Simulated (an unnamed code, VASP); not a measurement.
# SnO (Cmce): VASP beside the unnamed code

Wanted: the spread between two codes on one cell, functional and k mesh. The cell is taken from a series of runs on this material, whose earlier steps may have relaxed, scaled, displaced or heated it; both programs get it as it stands.

Method: plane waves, with VASP 6.6.1 beside it; HSE06, in the unnamed code.

### Step 1. Starting point

The structure is tetragonal, space group P4/nmm (No. 129). The conventional cell has a = 3.804 Å, b = 3.804 Å, c = 4.749 Å, α = 90.00°, β = 90.00°, γ = 90.00°. Nearest to Sn lie 4 O at 2.22 Å. O has 4 Sn at 2.22 Å nearest. Farther neighbours and most contacts between anions are not listed.

### Step 2. The unnamed code: single point, HSE06

The unnamed code runs on its PAW soft_1 files.

With cell and atoms fixed, the geometry can't cause a difference; cores, projectors, grids and the points listed under the comparison can.

input.yaml reads:

```yaml
crystal:
  lattice:
    - [2.6899065454, -2.6898881327, 0.0]
    - [2.6899065454, 2.6898881327, 0.0]
    - [0.0, 0.0, 9.4988148955]
  atoms:
    - { symbol: Sn, position: [0.7499570554, 0.2500429446, 0.8712898838] }
    - { symbol: Sn, position: [0.2500429446, 0.7499570554, 0.1287101162] }
    - { symbol: Sn, position: [0.7500429446, 0.2499570554, 0.3712898838] }
    - { symbol: Sn, position: [0.2499570554, 0.7500429446, 0.6287101162] }
    - { symbol: O, position: [0.2500519471, 0.2499480529, 0.25] }
    - { symbol: O, position: [0.7499480529, 0.7500519471, 0.75] }
    - { symbol: O, position: [0.2499480529, 0.2500519471, 0.75] }
    - { symbol: O, position: [0.7500519471, 0.7499480529, 0.25] }
basis:
  ecutwfc: 420
  xc_grid: 2
hamiltonian:
  xc: hse06
  pseudopotentials: { kind: paw, paw: { folder: soft_1 } }
kpoints:
  mp_grid: { grid: [6, 6, 3] }
scf:
  occupations: { method: fermi_dirac, width: 0.05 }
  max_iter: 150
output:
  forces: true
  stress: true
checkpoint:
  write: "../hse06.run"
  compress: false
  write_wavefunctions: false
  write_every: 100000
```

Run with:

```
$ dft run input.yaml --threads 4 --pin off --max-ram 15073MiB --backend cpu --events-out ev --progress --plain --runs-dir out
```

Numbers of over 12 decimals in the logs are rounded to 6 here.

The program printed:

```text
Warning: output.stress: scf.convergence.dr2_threshold = 1e-7 eV (the SCF's general default) is looser than the 8e-10 eV advised for a printed stress (1e-10 eV for each atom of the cell: 8). What an SCF threshold leaves in a stress goes as its square root, and in the free energy as the threshold itself, and one threshold admits the most on a small cell: [figures from the program's tests cut] Set scf.convergence.dr2_threshold to 8e-10 eV or tighter. The threshold is an SCF's pass mark: one that does not reach it within its budget of iterations ends unconverged, or closes short of it on a stop that the run arms, and scf.convergence.dr2_threshold's page says what that costs each kind of run
Warning: output.stress: scf.exx.energy_threshold = 1e-6 eV is looser than the 8e-8 eV advised for a stress under a hybrid functional (1e-8 eV for each atom of the cell: 8). Every SCF of the exchange loop can meet its threshold on dr2 while the loop round them stops early: no threshold on dr2 bounds what that leaves in the stress. Set scf.exx.energy_threshold to 8e-8 eV or tighter. The threshold is the loop's pass mark: a loop that does not reach it within its budget of cycles ends unconverged, and scf.exx.energy_threshold's page has the law
Engine: dft, aarch64-unknown-linux-gnu
Pseudopotentials: kind: paw
Pseudopotential: Sn, paw, valence charge 14, recommended cutoff 420 eV (normal), soft_1/Sn.paw
Pseudopotential: O, paw, valence charge 6, recommended cutoff 420 eV (normal), soft_1/O.paw
Functional definition: HSE06
  parameter a = 0.25
  parameter omega = 0.11/bohr
  exchange = pbe_x - a*pbe_x_sr(omega) + a*exact_x_sr(omega)
  correlation = pbe_c
Crystal: 8 atoms, lattice volume = 137.458 Å³
Basis set: ecut = 420 eV, 2687 PW (Γ), exchange–correlation on 54×54×128 points (8 copies of the dense FFT grid, shifted against one another)
Bands: 48, of which v1, the nominal top of the filled ones, is band 40 counted from 1 (39 counted from 0)
Symmetry: 8 space group operations
Space group: Cmce (ITA 64), of the structure as read, at distance tolerance 5.2e-5 Å
k-points: 26 of 108
Non-local potential: Sn, projectors of the file, l = 0: 2, l = 1: 2, l = 2: 2, l = 3: 1
Non-local potential: O, projectors of the file, l = 0: 2, l = 1: 2, l = 2: 1
PAW form: soft (Blöchl's): semilocal exchange-correlation on the pseudo side does not see the compensation charge
PAW frozen core: Sn, regenerated for the run's functional, and the local potential with it (the file was generated under x = pbe(κ = 0.804, μ = 0.219515), c = pbe(β = 0.066725))
PAW frozen core: O, regenerated for the run's functional, and the local potential with it (the file was generated under x = pbe(κ = 0.804, μ = 0.219515), c = pbe(β = 0.066725))
PAW one-centre angular grid: Sn, 590 points (default); XC on 64 Gauss nodes
PAW one-centre angular grid: O, 110 points (default); XC on 96 Gauss nodes
Initial density: superposition of atomic densities (chi_scale 0.1, normalization cell, long waves kept (reshape's long-wave potential 0.15 eV rms))
Initial wavefunctions: pseudopotential atomic-orbital guess
Functional: x = pbe(κ = 0.804, μ = 0.219515), c = pbe(β = 0.066725), warm-up for x = pbe(κ = 0.804, μ = 0.219515) + 0.25 (exact − pbe) at short range (hse, ω = 0.207870 Å⁻¹), c = pbe(β = 0.066725); HSE06 as pw.x's `hse` composes it (authors' and Libxc's form: `xc: wpbeh`)
SCF iter   1: F=—  HF=-26367.926053 eV  |F-HF|=—  |Δ(HF+E_count)|=         —  Δρ=4.82e-2  dr2=4.07e0  ethr=1.00e-1  ⟨swp⟩=4.8  Hψ=3476  notcnv=0
preconditioner: auto → none  [insulator: Δε(μ)=0.236 eV  Ē_g=18.498 eV  σ=0.050 eV  W_gap=0.78  n_scr=38 (ndim 8)  ℏωp=28.3 eV  f_vac=0.000  D(μ)=0.37/eV (n_scr^D=2)]
iter 2 solved again at ethr=2.50e-4 eV; its pass at ethr=5.08e-3 eV (dr2=2.00e-1 eV) is discarded
SCF iter   2: F=—  HF=-26366.980966 eV  |F-HF|=—  |Δ(HF+E_count)|=   9.45e-1  Δρ=1.52e-2  dr2=2.11e-1  ethr=2.50e-4  ⟨swp⟩=5.3  Hψ=6473  notcnv=0  defer=7
preconditioner: auto → Kerker (q_TF=auto, 2.493 Å⁻¹)  [metal: Δε(μ)=0.061 eV  Ē_g=18.243 eV  σ=0.050 eV  W_gap=0.29  n_scr=38 (ndim 8)  ℏωp=28.3 eV  f_vac=0.000  D(μ)=0.51/eV (n_scr^D=2)]
SCF iter   3: F=—  HF=-26367.022964 eV  |F-HF|=—  |Δ(HF+E_count)|=   4.20e-2  Δρ=9.38e-3  dr2=1.00e-1  ethr=2.50e-4  ⟨swp⟩=2.3  Hψ=2501  notcnv=0  defer=5
SCF iter   4: F=—  HF=-26367.036228 eV  |F-HF|=—  |Δ(HF+E_count)|=   1.33e-2  Δρ=1.82e-3  dr2=4.03e-3  ethr=1.25e-4  ⟨swp⟩=3.9  Hψ=2679  notcnv=0  defer=9
[...]
Frozen-core exchange: fock
iter 1 solved again at ethr=8.39e-5 eV; its pass at ethr=1.00e-1 eV (dr2=6.71e-2 eV) is discarded
SCF iter   1: F=—  HF=-26382.118165 eV  |F-HF|=—  |Δ(HF+E_count)|=         —  Δρ=7.94e-3  dr2=9.09e-2  ethr=8.39e-5  ⟨swp⟩=5.0  Hψ=6715  notcnv=0
preconditioner: auto → none  [insulator: Δε(μ)=0.232 eV  Ē_g=20.532 eV  σ=0.050 eV  W_gap=0.81  n_scr=38 (ndim 8)  ℏωp=28.3 eV  f_vac=0.012  D(μ)=0.09/eV (n_scr^D=0)]
SCF iter   2: F=—  HF=-26382.096284 eV  |F-HF|=—  |Δ(HF+E_count)|=   2.19e-2  Δρ=6.28e-3  dr2=3.56e-2  ethr=8.39e-5  ⟨swp⟩=4.0  Hψ=3320  notcnv=0
SCF iter   3: F=—  HF=-26382.089425 eV  |F-HF|=—  |Δ(HF+E_count)|=   6.86e-3  Δρ=1.91e-3  dr2=9.93e-3  ethr=3.42e-5  ⟨swp⟩=4.0  Hψ=3228  notcnv=0
[...]
hybrid outer 1: dexx = +3.688e-2 eV, tail = 2.50e-4 eV
Exchange kernel: α = 0.2500, screened, ω = 0.2079 Å⁻¹, Wigner–Seitz truncation, v(0) = 1046.7168 eV·Å³, q-mesh 6×6×3, nearest image of the exchange supercell L = 22.82 Å, pair-density grid 20×20×48, without the augmentation charges, whose exchange is taken in its separable form by FFT convolution over the k-point mesh (sized by the pseudopotential files, 25×25×72 at the most), smooth part of the exact exchange by density-matrix convolution
Frozen-core exchange: fock
SCF iter   1: F=—  HF=-26382.119710 eV  |F-HF|=—  |Δ(HF+E_count)|=         —  Δρ=1.38e-4  dr2=2.42e-5  ethr=1.56e-6  ⟨swp⟩=4.1  Hψ=2842  notcnv=0
preconditioner: auto → none  [insulator: Δε(μ)=0.225 eV  Ē_g=20.515 eV  σ=0.050 eV  W_gap=0.80  n_scr=38 (ndim 8)  ℏωp=28.3 eV  f_vac=0.014  D(μ)=0.09/eV (n_scr^D=0)]
SCF iter   2: F=—  HF=-26382.119708 eV  |F-HF|=—  |Δ(HF+E_count)|=   2.07e-6  Δρ=3.74e-5  dr2=4.32e-6  ethr=2.46e-8  ⟨swp⟩=3.9  Hψ=3317  notcnv=0
SCF iter   3: F=—  HF=-26382.119727 eV  |F-HF|=—  |Δ(HF+E_count)|=   1.87e-5  Δρ=2.71e-5  dr2=1.16e-6  ethr=1.26e-9  ⟨swp⟩=4.3  Hψ=4339  notcnv=0
SCF iter   4: F=—  HF=-26382.119727 eV  |F-HF|=—  |Δ(HF+E_count)|=   3.33e-7  Δρ=4.95e-6  dr2=2.09e-7  ethr=1.24e-9  ⟨swp⟩=3.6  Hψ=2859  notcnv=0
SCF iter   5: F=—  HF=-26382.119728 eV  |F-HF|=—  |Δ(HF+E_count)|=   9.81e-7  Δρ=4.71e-6  dr2=3.64e-8  ethr=3.20e-11  ⟨swp⟩=4.8  Hψ=4343  notcnv=0  defer=1
SCF iter   6: F=—  HF=-26382.119728 eV  |F-HF|=—  |Δ(HF+E_count)|=   1.06e-8  Δρ=8.32e-7  dr2=2.15e-8  ethr=3.20e-11  ⟨swp⟩=3.1  Hψ=2569  notcnv=0
SCF iter   7: F=—  HF=-26382.119728 eV  |F-HF|=—  |Δ(HF+E_count)|=   7.87e-8  Δρ=8.99e-7  dr2=4.43e-9  ethr=1.20e-12  ⟨swp⟩=4.4  Hψ=4072  notcnv=0  defer=3
SCF iter   8: F=-26382.119728 eV  HF=-26382.119728 eV  |F-HF|=8.00e-11  |Δ(HF+E_count)|=   9.59e-9  Δρ=2.65e-7  dr2=9.81e-11  ethr=1.20e-12  ⟨swp⟩=3.7  Hψ=2545  notcnv=0  defer=11
SCF 3 converged in 8 iterations: F = -26382.119728 eV  dr2 = 9.81e-11
  Residual-converged pass: ⟨swp⟩=4.0  Hψ=3453  notcnv=0  max |occ|·‖R‖ = 2.7e-7 eV (tolerance 2.7e-7 eV)  dr2=8.85e-11  dr2_onsite=6.59e-12  max |Δocc| = 1.0e-12
hybrid outer 2: dexx = +6.677e-6 eV, tail = 1.38e-7 eV, Δε = 3.73e-3 eV (about 1.08e-4 eV left of the loop's levels), ΔF = 1.15e-3 eV/Å (tail 4.24e-4)
Exchange kernel: α = 0.2500, screened, ω = 0.2079 Å⁻¹, Wigner–Seitz truncation, v(0) = 1046.7168 eV·Å³, q-mesh 6×6×3, nearest image of the exchange supercell L = 22.82 Å, pair-density grid 20×20×48, without the augmentation charges, whose exchange is taken in its separable form by FFT convolution over the k-point mesh (sized by the pseudopotential files, 25×25×72 at the most), smooth part of the exact exchange by density-matrix convolution
Frozen-core exchange: fock
SCF iter   1: F=—  HF=-26382.119714 eV  |F-HF|=—  |Δ(HF+E_count)|=         —  Δρ=2.72e-6  dr2=1.13e-8  ethr=8.60e-10  ⟨swp⟩=6.2  Hψ=3218  notcnv=0
preconditioner: auto → none  [insulator: Δε(μ)=0.226 eV  Ē_g=20.516 eV  σ=0.050 eV  W_gap=0.80  n_scr=38 (ndim 8)  ℏωp=28.3 eV  f_vac=0.014  D(μ)=0.09/eV (n_scr^D=0)]
SCF iter   2: F=-26382.119713 eV  HF=-26382.119713 eV  |F-HF|=1.27e-9  |Δ(HF+E_count)|=   1.99e-7  Δρ=1.42e-6  dr2=2.29e-9  ethr=1.24e-11  ⟨swp⟩=4.2  Hψ=3455  notcnv=0  defer=1
SCF 4 converged in 2 iterations: F = -26382.119713 eV  dr2 = 2.29e-9
  Residual-converged pass: ⟨swp⟩=4.2  Hψ=3565  notcnv=0  max |occ|·‖R‖ = 2.7e-7 eV (tolerance 2.7e-7 eV)  dr2=2.33e-9  dr2_onsite=5.49e-11  max |Δocc| = 3.1e-12
hybrid outer 3: dexx = +1.021e-8 eV, tail = 8.18e-9 eV, Δε = 7.11e-5 eV (about 1.96e-5 eV left of the loop's levels), ΔF = 1.49e-4 eV/Å (tail 1.32e-4)
hybrid SCF converged: 3 outer / 18 inner (+12 warm-up), last move |dexx| = 1.02e-8 eV, tail = 8.18e-9 eV
Stability not checked: this state was not tested for a lower state beside it, because the functional holds exact exchange (a hybrid, or Hartree-Fock), whose exchange loop this test does not read (fock_operator; see scf.lower_state_search)
Free energy (F): -26382.119714 eV
Frozen-core exchange: fock
Harris-Foulkes:  -26382.119714 eV  (|F-HF|=1.27e-9)
Internal energy: -26382.118812 eV  (E = F + TS)
E sigma→0 (E₀):  -26382.119263 eV
Entropy (-TS):   -0.000901 eV (-0.113 meV/atom)
Fermi energy:    10.237589 eV
--- Per-component energies (eV) ---
  E_band       = -499.110145
  E_kinetic    = 1348.773846
  E_local      = -5796.031768  (includes V_loc(G=0)·N_el)
  E_nonlocal   = 774.652400
  E_hartree    = 2742.903557
  E_xc         = -633.703379
  E_vxc        = -549.490707  (∫ρ·V_xc dr)
  E_exx        = -223.080789  (= α·E_x^exact, valence–valence)
  E_paw        = -18078.424928  (= ΣΔE_a)
  E_vpaw       = -1316.663731  (= ΣTr[D̂ρ^β])
  E_aug_tail   = 0.004088  (compensation charges beyond the density's cutoff)
  E_ewald      = -6518.140706
  E_core_change = 0.928865  (= ΣΔE_core)
  E_smearing   = -0.000901  (= −TS)
  E_closure    = 0.000001  (closes the sum)
  Σ components = -26382.119714   (vs F -26382.119714, Δ=0.00e0)
--- Forces (eV/Å), atoms counted from 1 ---
  atom   1  Sn     0.00000000    -0.00003463    -0.36905867
  atom   2  Sn     0.00000000     0.00003463     0.36905867
  atom   3  Sn     0.00000000     0.00003463    -0.36905867
  atom   4  Sn     0.00000000    -0.00003463     0.36905867
  atom   5  O      0.00000000     0.00031747     0.00000000
  atom   6  O     -0.00000000    -0.00031747    -0.00000000
  atom   7  O      0.00000000    -0.00031747     0.00000000
  atom   8  O      0.00000000     0.00031747    -0.00000000
  max |Σ_I F_I| component: 5.42e-20 eV/Å
--- Stress (GPa, compression-positive) ---
       -0.485937       0.000000       0.000000
        0.000000      -0.484641       0.000000
        0.000000       0.000000       0.161400
  P = ⅓ Tr σ = -0.2697 GPa (-2.697 kbar)
--- Band table (eV; the first three rows and the last of 26) ---
  k-point 0: bands = [... 36 lower, 6.0108, 7.0598, 7.2382, 10.1411, 12.5166, 13.0048, 13.4774]
  k-point 1: bands = [... 36 lower, 6.0082, 6.0083, 8.8134, 9.8689, 12.4148, 12.6267, 13.7740]
  k-point 2: bands = [... 36 lower, 5.8019, 7.3268, 8.0351, 9.9390, 12.0500, 13.1706, 13.7898]
  k-point 25: bands = [... 36 lower, 7.0993, 7.0994, 7.5681, 7.5681, 10.8178, 10.8178, 11.9298]
  guard bands above this table: 5 of the run's 48 bands. The solve was not asked for them (output.publish_guard_bands: true or output.eigenvalues: true publishes all)
```

Run time: 77 s. Hardware: 4 threads of Arm Neoverse V1, shared host; peak memory 4.1 GiB.

The run ends at a pressure of -0.27 GPa, with forces up to 0.37 eV/Å.

(Part 1 of 2 ends here.)

[Lines on the potential files, build, host, timing and source positions are cut from VASP's logs without a mark.]

[Logs are printed without paths, hosts, clocks, repeated set-up lines and the standing remarks that a program may print on its own settings, such as how far it seeks lower states.]

[Hosts, paths, dates, database ids (printed as entryN), source tags and the programs' standing remarks are cut or masked in the printed files.]

[VASP runs that did not converge can be left out without a line of their own.]
